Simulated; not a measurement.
**LaSi in the FeB-type structure**

**What was measured.** A cell as deposited of orthorhombic LaSi (space group Pnma), temperature not stated, from the Crystallography Open Database (1967), has axes, shortest first, 3.990, 6.020, 8.380 Å and 25.16 Å³/atom.

The computed numbers are results of PBE, scalar-relativistic (no spin polarisation) in a plane-wave PAW code at 420 eV, 4×8×6 k-mesh, Gaussian smearing of 0.05 eV; PAW files: the program's generated set soft_2.

```
CELL_PARAMETERS angstrom
8.45420 0.00000 0.00000
0.00000 4.01069 0.00000
0.00000 0.00000 6.05930
ATOMIC_POSITIONS crystal
La 0.82012 0.25000 0.11375
La 0.32012 0.25000 0.38625
La 0.17988 0.75000 0.88625
La 0.67988 0.75000 0.61375
Si 0.96674 0.25000 0.61660
Si 0.46674 0.25000 0.88340
Si 0.03326 0.75000 0.38340
Si 0.53326 0.75000 0.11660
```

The start was a prototype's sites filled with these elements; the Crystallography Open Database holds the compound in this structure.

The geometry was relaxed with PBE and stays fixed; the gap of the first row includes a band path, the others are on their meshes. A negative pressure means that the level wants a smaller cell.

| level | k-mesh | gap (eV) | P (GPa) | f electrons (Löwdin) | rough cost (core-min) |
| --- | --- | --- | --- | --- | --- |
| PBE | 4×8×6 | metal | 0.0 | 0.16 | – |
| PBEsol | 4×8×6 | metal | -2.5 | 0.16 | 0.8 |
| r²SCAN | 4×8×6, 500 eV | metal | 0.5 | 0.15 | 1.9 |

(1) Give the gap and the pressure for PBE with spin–orbit coupling (4×8×6).

(2) And under LDA (4×8×6): gap, pressure?

Answers:

(1) Gap zero (metallic), pressure 0.0 GPa; cost of the order of 9 core-minutes.

(2) Gap zero (metallic), pressure -4.1 GPa; cost about 50 core-seconds.

**Why the levels differ.**

To first order a pressure P at this geometry moves the equilibrium volume by ΔV/V ≈ P/B0, with B0 = 69 GPa from PBE's equation of state: r²SCAN 0.54/69.1 = +0.8 %, about 25.9 Å³/atom; PBEsol −2.53/69.1 = −3.7 %, about 24.7 Å³/atom; LDA −4.06/69.1 = −5.9 %, about 24.2 Å³/atom (from 25.68). These are estimates, not relaxations.

The database's cell has 25.16 Å³/atom; among these estimates PBEsol comes closest.

The pressures rise from LDA over PBEsol to PBE. The gradient terms favour an uneven density and so weaken the binding; PBEsol's are smaller than PBE's, and LDA has none.

**Comparison.** The computed cell (4.011, 6.059, 8.454 Å, 25.68 Å³/atom) differs from the database's by +2.1 % in volume, about +0.7 % in length. PBE usually overestimates volumes by a few per cent.

Pressures are a third of the stress tensor's trace; costs are rough, on shared cores (Arm Neoverse V1).
